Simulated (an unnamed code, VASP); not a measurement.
**Be2V: VASP beside the unnamed code**

Wanted: the spread between two codes on one cell, functional and k mesh. The cell is taken from a series of runs on this material, whose earlier steps may have relaxed, scaled, displaced or heated it; both programs get it as it stands.

Calculated with the unnamed code; plane waves, with VASP 6.6.1 beside it; r2SCAN with rVV10.

**1. Starting point**

The structure is hexagonal, space group P6_3/mmc (No. 194). Conventional cell: a = 4.362 Å, b = 4.362 Å, c = 7.033 Å, α = 90.00°, β = 90.00°, γ = 120.00°. Nearest to Be lie 6 Be at 2.18 Å and 6 V at 2.56 Å. Be has 6 Be at 2.12 to 2.24 Å and 6 V at 2.53 to 2.54 Å nearest. Nearest to V lie 12 Be at 2.53 to 2.56 Å and 4 V at 2.57 to 2.69 Å. Farther neighbours are not listed.

**2. The unnamed code: relaxation of cell and atoms, r2SCAN with rVV10**

The unnamed code runs on its default PAW (the set named soft_2) files.

The relaxed volume is the usual yardstick between codes: in a stiff, nearly cubic crystal its relative difference is about their pressure difference at one cell divided by the bulk modulus.

The input, input.yaml:

```yaml
crystal:
  lattice:
    - [4.3615329011, 0.0, 0.0]
    - [-2.1807664505, 3.7771982918, 0.0]
    - [0.0, 0.0, 7.03320941]
  atoms:
    - { symbol: Be, position: [0.0, 0.0, 0.0] }
    - { symbol: Be, position: [0.0, 0.0, 0.5] }
    - { symbol: Be, position: [0.82860493, 0.65720986, 0.25] }
    - { symbol: Be, position: [0.17139507, 0.82860493, 0.75] }
    - { symbol: Be, position: [0.65720986, 0.82860493, 0.75] }
    - { symbol: Be, position: [0.34279014, 0.17139507, 0.25] }
    - { symbol: Be, position: [0.82860493, 0.17139507, 0.25] }
    - { symbol: Be, position: [0.17139507, 0.34279014, 0.75] }
    - { symbol: V, position: [0.33333333, 0.66666667, 0.06711126] }
    - { symbol: V, position: [0.66666667, 0.33333333, 0.56711126] }
    - { symbol: V, position: [0.66666667, 0.33333333, 0.93288874] }
    - { symbol: V, position: [0.33333333, 0.66666667, 0.43288874] }
kpoints:
  mp_grid: { grid: [9, 9, 4] }
hamiltonian:
  xc: r2scan
  dispersion: rvv10
scf:
  occupations: { method: gaussian, width: 0.1 }
output:
  forces: true
  stress: true
  eigenvalues: true
relax:
  adjacent_minimum: "off"
  f_tol: 0.005
  max_steps: 60
  cell: { stress_tol: 0.03 }
```

The run is started by

```
dft run input.yaml --threads 8 --pin off --max-ram 16384MiB --backend cpu --events-out ev --progress --plain --runs-dir out
```

Numbers of over 12 decimals in the logs are rounded to 6 here.

The program printed:

```text
Engine: dft, x86_64-unknown-linux-gnu
Pseudopotentials: kind: paw
Pseudopotential: Be, paw, valence charge 2, recommended cutoff 500 eV (meta_gga), Be.paw
Pseudopotential: V, paw, valence charge 13, recommended cutoff 500 eV (meta_gga), V.paw
Functional definition: r2SCAN+rVV10
  parameter k0 = 0.174
  parameter k1 = 0.065
  parameter a1 = 4.9479
  exchange = r2scan_x(k0 = k0, k1 = k1, a1 = a1)
  correlation = r2scan_c + rvv10(11.95, 0.0093)
Crystal: 12 atoms, lattice volume = 115.868 Å³
Basis set: ecut = 500 eV, 2899 PW (Γ), exchange–correlation on 144×144×240 points (64 copies of the dense FFT grid, shifted against one another)
Bands: 46, of which v1, the nominal top of the filled ones, is band 34 counted from 1 (33 counted from 0)
Symmetry: 24 space group operations
Space group: P63/mmc (ITA 194), of the structure as read, at distance tolerance 4.9e-5 Å
k-points: 36 of 324
Non-local potential: Be, projectors of the file, l = 0: 2, l = 1: 2, l = 2: 1
Non-local potential: V, projectors of the file, l = 0: 3, l = 1: 2, l = 2: 3, l = 3: 1
PAW form: soft (Blöchl's): semilocal exchange-correlation on the pseudo side does not see the compensation charge
rVV10 density: all electrons in the spheres
PAW frozen core: Be, regenerated for the run's functional (the file was generated under x = pbe(κ = 0.804, μ = 0.219515), c = pbe(β = 0.066725))
PAW frozen core: V, regenerated for the run's functional (the file was generated under x = pbe(κ = 0.804, μ = 0.219515), c = pbe(β = 0.066725))
PAW one-centre angular grid: Be, 302 points (default); XC on 255 of its mesh's 2635 points in the sphere
PAW one-centre angular grid: V, 590 points (default); XC on 160 Gauss nodes
Initial density: superposition of atomic densities (neutral atoms: chi_scale 0, normalization atom), corrected by the library's trained network
Initial wavefunctions: pseudopotential atomic-orbital guess
Functional: x = r2scan, c = r2scan + rvv10(b = 11.95, C = 0.0093); τ floored in thin density (d = 2e-4 eV/Å³)
SCF iter   1: F=—  HF=-12414.097655 eV  |F-HF|=—  |Δ(HF+E_count)|=         —  Δρ=1.57e-2  dr2=2.16e-1  dr2_τ=3.15e-1  ethr=1.77e-3  ⟨swp⟩=8.6  Hψ=7568  notcnv=0  defer=8
preconditioner: auto → Kerker (q_TF=auto, 2.496 Å⁻¹)  [metal: Δε(μ)=0.043 eV  Ē_g=4.943 eV  σ=0.100 eV  W_gap=0.23  n_scr=34 (ndim 8)  ℏωp=20.7 eV  f_vac=0.000  D(μ)=5.91/eV (n_scr^D=54)]
SCF iter   2: F=—  HF=-12414.167201 eV  |F-HF|=—  |Δ(HF+E_count)|=   6.95e-2  Δρ=6.65e-3  dr2=6.86e-2  dr2_τ=3.29e-3  ethr=3.18e-4  ⟨swp⟩=2.1  Hψ=3310  notcnv=0  defer=149
SCF iter   3: F=—  HF=-12414.162710 eV  |F-HF|=—  |Δ(HF+E_count)|=   4.49e-3  Δρ=3.79e-3  dr2=1.46e-2  dr2_τ=3.47e-4  ethr=1.01e-4  ⟨swp⟩=2.0  Hψ=2173  notcnv=0  defer=149
SCF iter   4: F=—  HF=-12414.161815 eV  |F-HF|=—  |Δ(HF+E_count)|=   8.95e-4  Δρ=3.54e-4  dr2=1.03e-4  dr2_τ=2.62e-5  ethr=2.15e-5  ⟨swp⟩=2.0  Hψ=2150  notcnv=0  defer=149
SCF iter   5: F=—  HF=-12414.161904 eV  |F-HF|=—  |Δ(HF+E_count)|=   8.96e-5  Δρ=9.70e-5  dr2=9.38e-6  dr2_τ=7.79e-7  ethr=1.52e-7  ⟨swp⟩=2.0  Hψ=2121  notcnv=0  defer=149
SCF iter   6: F=—  HF=-12414.161896 eV  |F-HF|=—  |Δ(HF+E_count)|=   8.02e-6  Δρ=1.05e-5  dr2=6.94e-8  dr2_τ=1.26e-8  ethr=1.47e-10  ⟨swp⟩=7.8  Hψ=7393  notcnv=0
SCF iter   7: F=-12414.161896 eV  HF=-12414.161896 eV  |F-HF|=3.68e-8  |Δ(HF+E_count)|=   5.89e-8  Δρ=6.49e-6  dr2=5.10e-8  dr2_τ=2.04e-9  ethr=1.02e-10  ⟨swp⟩=1.6  Hψ=4613  notcnv=0
SCF 1 converged in 7 iterations: F = -12414.161896 eV  dr2 = 5.10e-8
  greatest PAW one-centre occupation: 1.000 electrons in one spin orbital (limit 2), on the V atom at site 11 (counted from 0), in its partial waves of l = 1
relax step   1: F+E_penalty+E_count = -12414.16189608 eV  Δ(F+E_penalty+E_count) = +0.000e0 eV  max|allowed force component| = 1.543e-2 eV/Å  Δτ_max = 0.0000 Å  P = -1.143 GPa  Ω = 115.868 Å³  (7 SCF iters, dr2 threshold 1.00e-7 eV, accepted)
[...]
relax step   3: F+E_penalty+E_count = -12414.16494196 eV  Δ(F+E_penalty+E_count) = -4.555e-5 eV  max|allowed force component| = 2.007e-3 eV/Å  Δτ_max = 0.0001 Å  P = +0.003 GPa  Ω = 115.069 Å³  energy of the carried Pulay correction = +1.407e-4 eV  (5 SCF iters, dr2 threshold 6.26e-8 eV, accepted)
[...]
relax step   4: F+E_penalty+E_count = -12414.16480770 eV  Δ(F+E_penalty+E_count) = +1.343e-4 eV  max|allowed force component| = 1.969e-3 eV/Å  Δτ_max = 0.0000 Å  P = +0.002 GPa  Ω = 115.069 Å³  stress off target by 7.60e-3 GPa  SCF on the basis re-selected at this cell (its energy is not comparable with the rows above)  (5 SCF iters)
basis re-selected at this cell: Δ(F+E_penalty+E_count) = +1.343e-4 eV, ΔP = -0.001 GPa vs the last step (what re-selecting the basis moved, of the pressure what is left beyond the Pulay correction that the steps carried, after the strain that the cell walked since its last selection, with what the two solves' SCF thresholds leave and, on support functions, any second-order correction that the steps lacked; it is no m [...]
SCF converged after 5 iterations
Free energy (F): -12414.164808 eV
Harris-Foulkes:  -12414.164808 eV  (|F-HF|=3.64e-12)
Internal energy: -12414.136731 eV  (E = F + TS)
E sigma→0 (E₀):  -12414.150769 eV
Entropy (-TS):   -0.028076 eV (-2.340 meV/atom)
Fermi energy:    11.256649 eV
--- Per-component energies (eV) ---
  E_band       = -787.306818
  E_kinetic    = 1512.054904
  E_local      = -5185.042685  (includes V_loc(G=0)·N_el)
  E_nonlocal   = -151.531546
  E_hartree    = 2361.559073
  E_xc         = -656.826241
  E_vxc        = -917.422441  (∫ρ·V_xc dr)
  E_paw        = -4970.013309  (= ΣΔE_a)
  E_vpaw       = -824.624789  (= ΣTr[D̂ρ^β])
  E_aug_tail   = 0.000467  (compensation charges beyond the density's cutoff)
  E_vtau       = 56.141163  (kinetic-family band-sum trace: ∫τ·v_τ [+ j·A + Jᵃ·Aᵃ] dr)
  E_ewald      = -5323.178054
  E_core_change = -1.159340  (= ΣΔE_core)
  E_smearing   = -0.028076  (= −TS)
  E_closure    = 0.000000  (closes the sum)
  Σ components = -12414.164808   (vs F -12414.164808, Δ=0.00e0)
--- Forces (eV/Å), atoms counted from 1 ---
  atom   1  Be    -0.00000000     0.00000000     0.00000000
  atom   2  Be    -0.00000000     0.00000000     0.00000000
  atom   3  Be     0.00000000     0.00051551     0.00000000
  atom   4  Be    -0.00044644     0.00025775     0.00000000
  atom   5  Be     0.00044644     0.00025775     0.00000000
  atom   6  Be    -0.00044644    -0.00025775    -0.00000000
  atom   7  Be     0.00044644    -0.00025775     0.00000000
  atom   8  Be    -0.00000000    -0.00051551    -0.00000000
  atom   9  V      0.00000000     0.00000000     0.00196851
  atom  10  V     -0.00000000    -0.00000000     0.00196851
  atom  11  V      0.00000000    -0.00000000    -0.00196851
  atom  12  V      0.00000000     0.00000000    -0.00196851
  max |Σ_I F_I| component: 5.31e-17 eV/Å
--- Stress (GPa, compression-positive) ---
       -0.001534      -0.000000      -0.000000
       -0.000000      -0.001534      -0.000000
       -0.000000      -0.000000       0.007597
  P = ⅓ Tr σ = 0.0015 GPa (0.015 kbar)
--- Band table (eV; the first three rows and the last of 36) ---
  k-point 0: bands = [... 30 lower, 10.4334, 10.4334, 10.8966, 10.8966, 11.4378, 11.4406, 13.5242, 13.5242, ... 8 higher]
  k-point 1: bands = [... 30 lower, 10.4506, 10.4506, 10.8190, 10.8190, 11.0214, 11.1098, 13.6778, 13.6778, ... 8 higher]
  k-point 2: bands = [... 30 lower, 10.6287, 10.6287, 10.6287, 10.6287, 10.7265, 10.7265, 13.9180, 13.9180, ... 8 higher]
  k-point 35: bands = [... 30 lower, 10.9172, 10.9172, 11.1093, 11.1093, 11.9660, 11.9660, 12.4426, 12.4426, ... 8 higher]
--- Relaxed structure (3 steps of the walk, 3 accepted, 1 SCFs on fresh bases) ---
  F+E_penalty+E_count = -12414.16480770 eV   max|allowed force component| = 1.969e-3 eV/Å   (the final SCF, on the basis selected at the relaxed cell)
  cell:  # Å, volume = 115.0688 Å³
    - [4.350651, -2.8795432732765513e-11, 0.0]
    - [-2.175325, 3.767774, 0.0]
    - [0.0, 0.0, 7.019702]
  atoms:
    - { symbol: Be, position: [0, 0, 0] }
    - { symbol: Be, position: [0, 0, 0.500000] }
    - { symbol: Be, position: [0.828649, 0.657298, 0.250000] }
    - { symbol: Be, position: [0.171351, 0.828649, 0.750000] }
    - { symbol: Be, position: [0.657298, 0.828649, 0.750000] }
    - { symbol: Be, position: [0.342702, 0.171351, 0.250000] }
    - { symbol: Be, position: [0.828649, 0.171351, 0.250000] }
    - { symbol: Be, position: [0.171351, 0.342702, 0.750000] }
    - { symbol: V, position: [0.333333, 0.666667, 0.067175] }
    - { symbol: V, position: [0.666667, 0.333333, 0.567175] }
    - { symbol: V, position: [0.666667, 0.333333, 0.932825] }
    - { symbol: V, position: [0.333333, 0.666667, 0.432825] }
```

Run time: 28 s. Hardware: 8 threads of Intel Xeon at 2.70GHz, shared host; peak memory 1.2 GiB.

Reading the cycles: dr2 is the Hartree energy of the density residual (eV), the measure of convergence; HF is the Harris–Foulkes estimate of the energy, which meets the free energy F at convergence.

(Continued in part 2 of 2.)

[Lines on the potential files, build, host, timing and source positions are cut from VASP's logs without a mark.]

[Logs are printed without paths, hosts, clocks, repeated set-up lines and the standing remarks that a program may print on its own settings, such as how far it seeks lower states.]

[Hosts, paths, dates, database ids (printed as entryN), source tags and the programs' standing remarks are cut or masked in the printed files.]

[VASP runs that did not converge can be left out without a line of their own.]
